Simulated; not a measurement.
# LiPb: a stretch of c alone

The task here is to estimate one member of a computed series from the others.

Method: DFT PBEsol, scalar-relativistic, plane waves, PAW.

2 further runs of the same task are left out: 2 set aside as unsound or not needed.

**The system as given**

It takes space group Pm-3m (No. 221, cubic). The conventional cell has a = 3.515 Å, b = 3.515 Å, c = 3.515 Å, α = 90.00°, β = 90.00°, γ = 90.00°. Li (site symmetry m-3m) is surrounded by 8 Pb at 3.04 Å. Pb (site symmetry m-3m) has 8 Li at 3.04 Å in its first shell of neighbours.

Coordinates:

```
CELL_PARAMETERS angstrom
3.51509 0.00000 0.00000
0.00000 3.51509 0.00000
0.00000 0.00000 3.51509
ATOMIC_POSITIONS crystal
Li 0.50000 0.50000 0.50000
Pb 0.00000 0.00000 0.00000
```

This cell was relaxed beforehand with the same method: volume 21.72 Å³/atom, gap on the mesh none (metal).

The first run:

Contents of input.yaml:

```yaml
crystal:
  lattice:
    - [3.5150948846, 0.0, 0.0]
    - [0.0, 3.5150948846, 0.0]
    - [0.0, 0.0, 3.5150948846]
  atoms:
    - { symbol: Li, position: [0.5, 0.5, 0.5] }
    - { symbol: Pb, position: [0.0, 0.0, 0.0] }
basis:
  ecutwfc: 420
kpoints:
  mp_grid: { grid: [14, 14, 14] }
hamiltonian:
  xc: pbesol
scf:
  occupations: { method: gaussian, width: 0.1 }
output:
  forces: true
  stress: true
  eigenvalues: true
```

Started as:

```
$ dft run input.yaml --threads 1 --pin off --max-ram 2560MiB --backend cpu --events-out ev --progress --plain --runs-dir out
```

Steps of the session up to this table: The unstrained reference; The cell strained by -1.5 %; The cell strained by +1.5 %; The cell strained by -3.0 %; Strain +3.0 %; Strain -4.5 %; Strain +4.5 %.

One table of the session follows, with a row left open; its other results are not shown here.

It belongs to the step «Energy and stress against strain (a metal throughout)». Lengths are those of the vectors of the cell that was run; stresses in GPa:

```
strain (%)  ΔE (meV/atom)  c (Å)
      -4.5            8.6  3.357
      -3.0              ?      ?
      -1.5            0.7  3.462
      +0.0            0.0  3.515
      +1.5            0.9  3.568
      +3.0            3.5  3.621
      +4.5            7.8  3.673
```

Q: Estimate the row for strain (%) = -3.0 from the others.

Worked estimate for «ΔE (meV/atom)». A straight line through the neighbours (-4.5, 8.6) and (-1.5, 0.7) gives 8.6 + (0.7 − 8.6) × (-3.0 + 4.5) / (-1.5 + 4.5) = 4.7; a parabola fitted to 3 rows on both sides gives 3.6.

As computed: ΔE (meV/atom): 3.4; c (Å): 3.410. In «ΔE (meV/atom)» the line misses by +1.3 and the parabola by +0.2.

ΔE is over the unstrained cell. Stress in GPa, positive in compression, on the Cartesian axes of the input. 

Timing: 7 of the runs behind this (PBEsol single point; inputs of 2 atoms) took 3.9 to 10 s of wall time each (median 8.7 s), on one thread of Arm Neoverse V1. The hosts were shared, and the program was a development build.
